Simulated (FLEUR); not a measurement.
TmAs under changes of volume

One of the cells (23.283 Å³/atom); the others are scaled copies at fixed shape and fractional positions:

```
Tm As
1.0
     0.00000    2.85550    2.85550
     2.85550    0.00000    2.85550
     2.85550    2.85550    0.00000
Tm As
1 1
Direct
  0.00000 0.00000 0.00000
  0.50000 0.50000 0.50000
```

```yaml
Program: FLEUR MaX-R8.1 (later development tree)
Functional: PBE
Potentials_or_basis: all-electron
Basis: FLAPW
Kmax: 3.8 1/bohr
k_mesh: 8 × 8 × 8
Occupations: fermi-dirac, width 0.05 eV
Spin: collinear spin, ferromagnetic start
Starting_moments: "[2.001, 0.0] μB"
```

| volume (Å³/atom) | energy over the lowest point (meV/atom) | moment (μB per cell) |
| --- | --- | --- |
| 21.886 | 62.14 | 1.57 |
| 22.352 | ? | ? |
| 22.818 | 24.23 | 1.58 |
| 23.283 | 12.06 | 1.58 |
| 23.749 | 4.39 | 1.59 |
| 24.215 | 0.28 | 1.59 |
| 24.680 | 0.00 | 1.59 |

What does the run at 22.352 Å³/atom give?

Energy over the lowest point 40.44 meV/atom; moment 1.58 μB per cell.

Worked out: A Birch-Murnaghan fit of order 3 (a polynomial in V^(-2/3)) to the other rows has its minimum at 24.49 Å³/atom with B0 = V·E''(V) = 63 GPa (rough, since the energies scatter). It gives 40.75 meV/atom at 22.352 Å³/atom, against the run's 40.44. A straight line through the other rows of the moment, of slope 0.00767 μB per Å³/atom, gives 1.58 μB, against the run's 1.58.

Energies are extrapolated to zero smearing.

Caveats: the magnetic or orbital state may not be the lowest; the plane-wave cutoff is short for the semicore states, which can make moduli rough; without U or exact exchange the f levels are misplaced, which can close gaps and shift moments and volumes.

Run times: 7 timed runs behind this (PBE equation of state; inputs of 2 atoms) needed 85 s to 1.8 min of wall time each (median 90 s), on one thread of Arm Neoverse V2. Launch command: `inpgen -f crystal.txt -profile fastHighL; fleur_MPI`. The hosts were shared with other jobs.
